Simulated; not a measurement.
## Relaxation of In18P19

Method: DFT PBE, scalar-relativistic, plane waves, PAW. Run with 420 eV cutoff, 2×2×2 k-mesh, shifted by half a step, Gaussian smearing of 0.01 eV, collinear spin.

What was changed: P interstitial, charge +2, atoms relaxed at the host's cell.

In a supercell of 37 atoms the defect feels its periodic images, and the cell reads as a metal on the mesh, so a level in the gap can't be told from a carrier in the bands.

Command:

```bash
dft run input.yaml --threads 4 --pin off --max-ram 10240MiB --backend cpu --events-out ev --progress --plain --runs-dir out
```

Input:

```yaml
crystal:
  lattice:
    - [6.3094134886, -3.6427415761, 6.9050500627]
    - [0.0, 7.2854831521, 6.9050500627]
    - [-6.3094134886, -3.6427415761, 6.9050500627]
  atoms:
    - { symbol: In, position: [0.6102844715, 0.2784467426, 0.6113607811] }
    - { symbol: In, position: [0.2779103053, 0.6107832496, 0.6113280644] }
    - { symbol: In, position: [0.9360006984, 0.2893192881, 0.2898149118] }
    - { symbol: In, position: [0.2887690722, 0.2893463467, 0.9370861018] }
    - { symbol: In, position: [0.6102006211, 0.6107577352, 0.2790625176] }
    - { symbol: In, position: [0.9416385499, 0.9421644682, 0.6083355931] }
    - { symbol: In, position: [0.2887057456, 0.9366013055, 0.2897551761] }
    - { symbol: In, position: [0.9416249068, 0.6080057746, 0.9426796766] }
    - { symbol: In, position: [0.6074183309, 0.9421406096, 0.9426611816] }
    - { symbol: In, position: [0.2199770435, 0.2205208615, 0.5569539119] }
    - { symbol: In, position: [0.8881831522, 0.5566063875, 0.5572292252] }
    - { symbol: In, position: [0.5558743769, 0.2204980184, 0.221045945] }
    - { symbol: In, position: [0.8825388622, 0.2136220064, 0.8849783787], spin: 0.1 }
    - { symbol: In, position: [0.2200003287, 0.5563496527, 0.2210622737] }
    - { symbol: In, position: [0.5560586956, 0.8887520729, 0.5571505006] }
    - { symbol: In, position: [0.8791431221, 0.8844062276, 0.2197229855], spin: 0.1 }
    - { symbol: In, position: [0.5561868712, 0.5566596639, 0.8892353443] }
    - { symbol: In, position: [0.2159223891, 0.8817506178, 0.8829382622], spin: 0.1 }
    - { symbol: P, position: [0.7334783232, 0.4050162994, 0.7345613955] }
    - { symbol: P, position: [0.4045879248, 0.73392265, 0.7344851457] }
    - { symbol: P, position: [0.0706365347, 0.4058198752, 0.4064007285] }
    - { symbol: P, position: [0.4053564445, 0.4058559586, 0.0716916597] }
    - { symbol: P, position: [0.7333884955, 0.733909235, 0.4056877326] }
    - { symbol: P, position: [0.0660383786, 0.0655926421, 0.7313963037], spin: 0.1 }
    - { symbol: P, position: [0.4052420977, 0.071196824, 0.4063356183] }
    - { symbol: P, position: [0.0659773046, 0.7315789313, 0.0680248336], spin: 0.1 }
    - { symbol: P, position: [0.7300906441, 0.0702863381, 0.0676622929], spin: 0.1 }
    - { symbol: P, position: [0.347449194, 0.347960462, 0.6755277648] }
    - { symbol: P, position: [0.0140251495, 0.6796859575, 0.6802057192] }
    - { symbol: P, position: [0.6744346759, 0.3479454234, 0.3485244086] }
    - { symbol: P, position: [0.02153715, 0.3223048202, 0.0236612791], spin: 0.1 }
    - { symbol: P, position: [0.3473823839, 0.6750317198, 0.348487031] }
    - { symbol: P, position: [0.6791448404, 0.0145506984, 0.6801779102] }
    - { symbol: P, position: [0.0173312815, 0.0204372847, 0.3229955115], spin: 0.1 }
    - { symbol: P, position: [0.6791425473, 0.6796663171, 0.0151716656] }
    - { symbol: P, position: [0.3224339557, 0.0207734672, 0.0189696062], spin: 0.1 }
    - { symbol: P, position: [0.0826426917, 0.0825098734, 0.0828662221], spin: 0.1 }
  host:
    lattice:
      - [4.2062756591, 0.0, 0.0]
      - [-2.1031378295, 3.6427415761, 0.0]
      - [0.0, 0.0, 6.9050500627]
    atoms:
      - { symbol: In, position: [0.6666666667, 0.3333333333, 0.5001684392] }
      - { symbol: In, position: [0.3333333333, 0.6666666667, 0.0001684392] }
      - { symbol: P, position: [0.6666666667, 0.3333333333, 0.8748325608] }
      - { symbol: P, position: [0.3333333333, 0.6666666667, 0.3748325608] }
total_charge: 2
basis:
  ecutwfc: 420
  xc_grid: 2
kpoints:
  mp_grid: { grid: [2, 2, 2], shift: [0.5, 0.5, 0.5] }
hamiltonian:
  xc: pbe
scf:
  occupations: { method: gaussian, width: 0.01 }
output:
  forces: true
  stress: false
  eigenvalues: true
  populations: true
  charged_corrections:
    defect_position: [0.05952381, 0.05952381, 0.05952381]
    epsilon: [[13.8952, 0.0, 0.0], [0.0, 13.8952, 0.0], [0.0, 0.0, 14.9082]]
  write_density: true
  write_potential: true
  elf: true
  volumetric_format: npy
magnetization:
  spin_polarized: true
relax:
  adjacent_minimum: "off"
  f_tol: 0.025
  max_steps: 45
```

F is the free energy.

Steps:

| step | F − F(1) (eV) | largest force component (eV/Å) |
| --- | --- | --- |
| 1 | 0.0000 | 0.576 |
| 2 | -0.0622 | 0.354 |
| 3 | -0.1118 | 0.059 |
| 4 | -0.1146 | 0.030 |
| 5 | -0.1155 | 0.034 |
| 6 | -0.1159 | 0.019 |

Relaxed structure:

```
CELL_PARAMETERS angstrom
6.30941 -3.64274 6.90505
0.00000 7.28548 6.90505
-6.30941 -3.64274 6.90505
ATOMIC_POSITIONS crystal
In 0.60969 0.27942 0.61099
In 0.27835 0.61043 0.61064
In 0.93142 0.29084 0.29152
In 0.29027 0.29076 0.93274
In 0.60935 0.61045 0.27959
In 0.94058 0.94114 0.61793
In 0.28969 0.93241 0.29090
In 0.94015 0.61574 0.94150
In 0.61645 0.94117 0.94192
In 0.21911 0.21973 0.55498
In 0.88664 0.55579 0.55629
In 0.55366 0.21970 0.22038
In 0.88142 0.22078 0.88277
In 0.21894 0.55365 0.22023
In 0.55486 0.88735 0.55619
In 0.88108 0.88112 0.22052
In 0.55496 0.55577 0.88796
In 0.21926 0.88110 0.88241
P 0.73292 0.40492 0.73422
P 0.40420 0.73332 0.73384
P 0.06939 0.40459 0.40567
P 0.40435 0.40458 0.07070
P 0.73253 0.73332 0.40551
P 0.06756 0.06840 0.73439
P 0.40382 0.07013 0.40514
P 0.06740 0.73255 0.06871
P 0.73307 0.06838 0.06884
P 0.34652 0.34742 0.67246
P 0.01428 0.67819 0.67846
P 0.67114 0.34741 0.34781
P 0.01948 0.32781 0.02078
P 0.34613 0.67212 0.34743
P 0.67714 0.01521 0.67844
P 0.01745 0.01897 0.32865
P 0.67715 0.67821 0.01554
P 0.32728 0.01895 0.01880
P 0.08906 0.08895 0.09036
```

The run converged. The run took 11 min on 4 threads of Arm Neoverse V1 (shared host), peak memory 3.9 GiB.